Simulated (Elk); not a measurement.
Here is an Elk 11.2.3 (patched build) calculation.

File elk.in:

```
tasks
  0
  53
  33
  43

xctype
  100 208 12

rgkmax
  8.0

gmaxvr
  14.0

lmaxapw
  9

lmaxo
  8

nrmtscf
  1.5

nempty
  12

epsengy
  1e-05

maxscl
  80

stype
  3

swidth
  0.001837466

spinorb
  .true.

cmagz
  .true.

metagga
  .true.

plot3d
  0 0 0
  1 0 0
  0 1 0
  0 0 1
  25 25 25

tshift
  .false.

sppath
  './'

avec
  0.00000000000 6.53349285318 6.53349285318
  6.53349285318 0.00000000000 6.53349285318
  6.53349285318 6.53349285318 0.00000000000

atoms
  2
  'Br.in'
  1
  0.5000000000 0.5000000000 0.5000000000   0.000 0.000 0.000
  'K.in'
  1
  0.0000000000 0.0000000000 0.0000000000   0.000 0.000 0.000

ngridk
  5 5 5
```

File Br.in:

```
 'Br'                                       : spsymb
 'bromine'                                  : spname
  -35.0000                                  : spzn
   145656.0816                              : spmass
  0.338062E-06    2.4000    34.9262    500    : rminsp, rmt, rmaxsp, nrmt
  12                                        : nstsp
   1   0   1   2.00000  T                   : nsp, lsp, ksp, occsp, spcore
   2   0   1   2.00000  T
   2   1   1   2.00000  T
   2   1   2   4.00000  T
   3   0   1   2.00000  T
   3   1   1   2.00000  T
   3   1   2   4.00000  T
   3   2   2   4.00000  F
   3   2   3   6.00000  F
   4   0   1   2.00000  F
   4   1   1   2.00000  F
   4   1   2   3.00000  F
   1                                        : apword
    0.1500   0  F                           : apwe0, apwdm, apwve
   0                                        : nlx
   5                                        : nlorb
   0   2                                    : lorbl, lorbord
    0.1500   0  F                           : lorbe0, lorbdm, lorbve
    0.1500   1  F
   1   2                                    : lorbl, lorbord
    0.1500   0  F                           : lorbe0, lorbdm, lorbve
    0.1500   1  F
   2   2                                    : lorbl, lorbord
    0.1500   0  F                           : lorbe0, lorbdm, lorbve
    0.1500   1  F
   2   2                                    : lorbl, lorbord
    0.1500   0  F                           : lorbe0, lorbdm, lorbve
   -2.4430   0  T
   0   2                                    : lorbl, lorbord
    0.1500   0  F                           : lorbe0, lorbdm, lorbve
   -0.7453   0  T
```

File K.in:

```
 'K'                                        : spsymb
 'potassium'                                : spname
  -19.0000                                  : spzn
   71271.84090                              : spmass
  0.458831E-06    2.4000    60.4167    500    : rminsp, rmt, rmaxsp, nrmt
   8                                        : nstsp
   1   0   1   2.00000  T                   : nsp, lsp, ksp, occsp, spcore
   2   0   1   2.00000  T
   2   1   1   2.00000  T
   2   1   2   4.00000  T
   3   0   1   2.00000  F
   3   1   1   2.00000  F
   3   1   2   4.00000  F
   4   0   1   1.00000  F
   1                                        : apword
    0.1500   0  F                           : apwe0, apwdm, apwve
   0                                        : nlx
  5    : nlorb
   0   2                                    : lorbl, lorbord
    0.1500   0  F                           : lorbe0, lorbdm, lorbve
    0.1500   1  F
   1   2                                    : lorbl, lorbord
    0.1500   0  F                           : lorbe0, lorbdm, lorbve
    0.1500   1  F
   0   2                                    : lorbl, lorbord
    0.1500   0  F                           : lorbe0, lorbdm, lorbve
   -1.2928   0  T
   1   2                                    : lorbl, lorbord
    0.1500   0  F                           : lorbe0, lorbdm, lorbve
   -0.6889   0  T
   2   2
    0.3000   0  F
    0.3000   1  F
```

Potentials or basis: APW+lo.

Launch:

```bash
$ OMP_NUM_THREADS=4 elk
```

Question: Predict the band gap on the k mesh.

Answer: 6.59 eV, direct.

Caveat: this is a model potential without an energy functional, so only levels have meaning; spin-orbit coupling enters by a second variation, which tends to give splittings of heavy p shells too low and no reliable volumes.

Cost: the Elk run behind this (2 atoms in its input) took 3 min of wall time on 4 threads of Arm Neoverse V2. The host was shared with other jobs, which can slow a run.
